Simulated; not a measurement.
Structure relaxation of YFe₂Si₂

All numbers below come from an electronic-structure code, DFT PBE, scalar-relativistic, plane waves, PAW. Cutoff 420 eV, Γ-centred k mesh, Gaussian smearing, no spin polarisation in the final step.

A relaxed cell is given with its space group left out.

```
CELL_PARAMETERS angstrom
-1.97886 1.97886 4.77102
1.97886 -1.97886 4.77102
1.97886 1.97886 -4.77102
ATOMIC_POSITIONS crystal
Y 0.00000 0.00000 0.00000
Fe 0.75000 0.25000 0.50000
Fe 0.25000 0.75000 0.50000
Si 0.63447 0.63447 0.00000
Si 0.36553 0.36553 0.00000
```

Energies over the elements count from the elements' standard structures at the same level, with no empirical corrections.

Q: What space group does it have?

A: I4/mmm (No. 139). Conventional cell: a = 3.958 Å, c = 9.542 Å. Y is coordinated by 8 Si at 3.08 Å, 8 Fe at 3.10 Å and 2 Si at 3.49 Å (next Y at 3.96 Å); Fe is coordinated by 4 Si at 2.27 Å; around Si lie 4 Fe at 2.27 Å and 1 Si at 2.57 Å (next Y at 3.08 Å).

Q: How far does it lie from the elements in energy?

A: -0.68 eV/atom.

Q: Is it a metal?

A: Yes, bands cross the Fermi level on the 14×14×14 mesh.

The final run used a 14×14×14 mesh on its 5-atom cell and 0.10 eV smearing. For metals, differences of a few meV/atom aren't resolved.

Cost: 2 runs of about 3.9 core-minutes in all, on Arm Neoverse V1 (shared hosts).